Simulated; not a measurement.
# PbBrCl, space group P4/nmm: band-curvature effective masses by finite differences

Program: the DFT code, driven from Python.

Script `mass_pbbrcl.py`:
```python
"""Effective masses of PbBrCl by finite differences."""

from dataclasses import dataclass

import dft as az
import numpy as np


@dataclass(frozen=True)
class RunConfig:
    xc: str = "pbesol"
    mesh: tuple[int, ...] = (4, 4, 4)
    occupations: str = "fixed"


cfg = RunConfig()

xtal = (
    az.Lattice.of((4.703055, 0.0, 0.0), (0.0, 4.703055, 0.0), (0.0, 0.0, 7.902407))
    .atom("Pb", (0.5, 0.0, 0.766938))
    .atom("Pb", (0.0, 0.5, 0.233062))
    .atom("Br", (0.0, 0.5, 0.635174))
    .atom("Br", (0.5, 0.0, 0.364826))
    .atom("Cl", (0.0, 0.0, 0.0))
    .atom("Cl", (0.5, 0.5, 0.0))
)

job = xtal.calculation().functional(cfg.xc).kpoints(*cfg.mesh).occupations(cfg.occupations)
# step 1: where the edges lie on the mesh
result = job.band_table().run()
rep = result.report
levels = np.array(rep["eigenvalues_ev"])
filled = round(rep["n_electrons"] / 2)
edges = {"top filled band": (filled - 1, levels[:, filled - 1].argmax()), "lowest empty band": (filled, levels[:, filled].argmin())}
gap = levels[:, filled].min() - levels[:, filled - 1].max()
print(f"gap on the mesh {gap:.3f} eV")
if gap <= 0.05:
    print("no gap: band-edge masses have no meaning here")
    edges = {}
reciprocal = 2 * np.pi * np.linalg.inv(result.lattice.cell_ang).T
step = 0.01  # 1/A

# second differences give the curvature tensor; masses are hbar^2/m_e = 7.61996 eV A^2 over its eigenvalues
pairs = [(0, 1), (0, 2), (1, 2)]
moves = [sign * axis for axis in np.eye(3) for sign in (-1, 1)]
moves += [s1 * np.eye(3)[i] + s2 * np.eye(3)[j] for i, j in pairs for s1 in (1, -1) for s2 in (1, -1)]
for name, (band, index) in edges.items():
    together = int(np.sum(np.abs(levels[index] - levels[index, band]) < 2e-3))
    print(name, "at k =", np.round(rep["kpoints_frac"][index], 4), f"E = {levels[index, band]:.4f} eV, degeneracy {together}")
    centre = np.array(rep["kpoints_frac"][index]) @ reciprocal
    points = [centre] + [centre + step * move for move in moves]
    table = job.band_structure(points, intervals=1, cartesian=True).run().band_structure().channels[0].eigenvalues_ev
    if together > 1:
        level = np.flatnonzero(np.abs(levels[index] - levels[index, band]) < 2e-3)
        along = (table[1, level] + table[2, level] - 2 * table[0, level]) / step ** 2
        print("  degenerate level, no single mass tensor; masses of its branches along x:", np.round(7.61996 / along, 3), "m_e")
        continue
    e = table[:, band]
    hessian = np.diag((e[1:7:2] + e[2:7:2] - 2 * e[0]) / step ** 2)
    for (i, j), (pp, pm, mp, mm) in zip(pairs, e[7:].reshape(3, 4)):
        hessian[i, j] = hessian[j, i] = (pp - pm - mp + mm) / (4 * step ** 2)
    curvatures, axes = np.linalg.eigh(hessian)
    slope = (e[2:7:2] - e[1:7:2]) / (2 * step)
    print("  slope (eV A):", np.round(slope, 3) + 0.0, "" if np.abs(slope).max() < 0.05 else "- no extremum here, so these are local curvatures and no band-edge masses")
    for curvature, axis in zip(curvatures, axes.T):
        print(f"  principal mass {7.61996 / curvature:8.3f} m_e along", np.round(axis, 2) + 0.0)
```

```console
$ python mass_pbbrcl.py
DeckWarning: basis.ecutwfc = 420 eV, auto-derived from the records' recommended cutoffs: set by Pb (normal level)
gap on the mesh 3.043 eV
top filled band at k = [ 0.   0.  -0.5] E = 4.2166 eV, degeneracy 1
  slope (eV A): [0. 0. 0.]
  principal mass   -0.282 m_e along [0. 0. 1.]
  principal mass   -4.825 m_e along [-0.51 -0.86  0.  ]
  principal mass   -4.825 m_e along [ 0.86 -0.51  0.  ]
lowest empty band at k = [ 0.25  0.25 -0.5 ] E = 7.2599 eV, degeneracy 1
  slope (eV A): [-1.547 -1.547  0.   ] - no extremum here, so these are local curvatures and no band-edge masses
  principal mass    0.851 m_e along [-0.71  0.71  0.  ]
  principal mass    0.720 m_e along [0. 0. 1.]
  principal mass    0.295 m_e along [-0.71 -0.71  0.  ]
```
(Warnings from the package without file and line.)

Notes:
- Spin-orbit coupling, left out here, can change this gap by several tenths of an eV, and inverted bands can meet off the mesh.
- The computed bands are complete only to about 4.3 eV above the Fermi level.
- This cell is a computed structure, which may not be the phase found in nature.
- Levels are Kohn-Sham eigenvalues on this mesh, without spin-orbit coupling.
- The masses are finite-difference curvatures at extrema found on a coarse mesh, which needn't be the true band edges; a step that is long against the gap makes them too heavy. At a valence maximum the curvature is negative (the hole mass is its size); mixed signs mark a saddle. Spin-orbit coupling is left out, and light masses scale with the Kohn-Sham gap.
- Run time: 18 s on 1 thread of Arm Neoverse V2, with other jobs on the host, peak memory 0.49 GiB.
